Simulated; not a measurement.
# CuF2 (P2_1/c): equation of state

One table from this session's results is given with a row withheld; the runs are named, their logs left out.

Method: DFT PBE+U (U_eff = 4 eV on Cu 3d), scalar-relativistic, plane waves, PAW.

The runs add the D3(BJ) dispersion term to the functional named.

### The structure to begin with

The structure is monoclinic, space group P2_1/c (No. 14). Conventional cell: a = 3.380 Å, b = 4.568 Å, c = 5.365 Å, α = 90.00°, β = 120.47°, γ = 90.00°. Around Cu (site symmetry -1) lie 4 F at 1.93 to 1.94 Å. F (site symmetry 1) has 2 Cu at 1.93 to 1.94 Å as nearest neighbours.

Structure file:

```cif
data_structure
_symmetry_space_group_name_H-M 'P2_1/c'
_symmetry_Int_Tables_number 14
_cell_length_a 3.3801
_cell_length_b 4.5683
_cell_length_c 5.3648
_cell_angle_alpha 90.000
_cell_angle_beta 120.471
_cell_angle_gamma 90.000
_cell_volume 71.40
loop_
_atom_site_label
_atom_site_type_symbol
_atom_site_symmetry_multiplicity
_atom_site_Wyckoff_symbol
_atom_site_fract_x
_atom_site_fract_y
_atom_site_fract_z
_atom_site_occupancy
Cu1 Cu 2 a 0.00000 0.50000 0.50000 1
F1 F 4 e 0.25100 0.80221 0.79040 1
```

This cell comes from an earlier session at PBE+U (U_eff = 4 eV on Cu 3d): 11.899 Å³/atom at 0.00 GPa, on a 4×4×4 mesh. The large moments point both ways and cancel.

Volume factors to run: 0.980, 1.020, 0.960, 1.040.

Set-up of the first run:

The input, input.yaml:

```yaml
crystal:
  lattice:
    - [2.7598677083, 0.0, -4.5583877079]
    - [0.0, 4.5376453192, 0.0]
    - [3.954329084, 0.0, 4.6429178576]
  atoms:
    - { symbol: Cu, position: [0.0, 0.0, 0.0], spin: 0.82 }
    - { symbol: Cu, position: [-0.5, 0.5, 0.0], spin: -0.82 }
    - { symbol: F, position: [-0.1649007388, 0.3022142251, 0.12549935] }
    - { symbol: F, position: [0.1649007388, 0.8022142251, 0.37450065] }
    - { symbol: F, position: [-0.3351000663, 0.6977848223, 0.3745009906] }
    - { symbol: F, position: [-0.6648999337, 0.1977848223, 0.1254990094] }
    - { symbol: Cu, position: [0.5, 0.0, 0.5], spin: -0.82 }
    - { symbol: Cu, position: [0.0, 0.5, 0.5], spin: 0.82 }
    - { symbol: F, position: [0.3351000663, 0.3022151777, 0.6254990094] }
    - { symbol: F, position: [0.6648999337, 0.8022151777, 0.8745009906] }
    - { symbol: F, position: [0.1649007388, 0.6977857749, 0.87450065] }
    - { symbol: F, position: [-0.1649007388, 0.1977857749, 0.62549935] }
basis:
  ecutwfc: 420
  ecutrho_ratio: 4
kpoints:
  mp_grid: { grid: [4, 4, 4] }
hamiltonian:
  xc: pbe
  hubbard:
    sites:
      - { species: Cu, l: d, u_eff: 4.0, starting_ns: start.occupation_matrices }
    ns_hold: { iters: 6 }
  dispersion: d3bj
scf:
  occupations: { method: gaussian, width: 0.05 }
  lower_state_search: "off"
output:
  forces: true
  stress: true
  eigenvalues: true
  populations: true
magnetization:
  spin_polarized: true
relax:
  f_tol: 0.01
  max_steps: 40
  cell: { stress_tol: 0.1, fix: [volume] }
```

start.occupation_matrices holds the open shells' occupation matrices from the neighbouring geometry.

Started as:

```bash
dft run input.yaml --threads 8 --pin off --max-ram 22528MiB --backend cpu --events-out ev --progress --plain --runs-dir out
```

Steps of the session up to this table: Scaling the volume by 0.980; Volume × 1.020; At 0.960 of the relaxed volume; Scaling the volume by 1.040.

One of the session's tables, all rows but one given; the rest of the session is left out.

It belongs to the step «The fit». 

```
volume (Å³/atom)  energy (meV/atom)  pressure (GPa)  gap (eV)
          11.423               4.75            3.42      2.21
          11.661                  ?               ?         ?
          11.899               0.00            0.00      2.27
          12.137               1.02           -1.32      2.30
          12.375               3.73           -2.37      2.33
```

Q: Estimate the row for volume (Å³/atom) = 11.661 from the others.

Worked estimate for «energy (meV/atom)». A straight line through the neighbours (11.423, 4.75) and (11.899, 0.00) gives 4.75 + (0.00 − 4.75) × (11.661 − 11.423) / (11.899 − 11.423) = 2.38; a parabola fitted to 3 rows on both sides gives 1.24.

The run gave: energy (meV/atom): 1.11; pressure (GPa): 1.60; gap (eV): 2.24. In «energy (meV/atom)» the line misses by +1.27 and the parabola by +0.13.

Time and hardware: 5 of the runs behind this (inputs of 12 atoms) took 25 to 33 s of wall time each (median 32 s), on 8 threads of Intel Xeon 6975P-C (Granite Rapids). The hosts were shared, so the times are rough. The program was a development build.
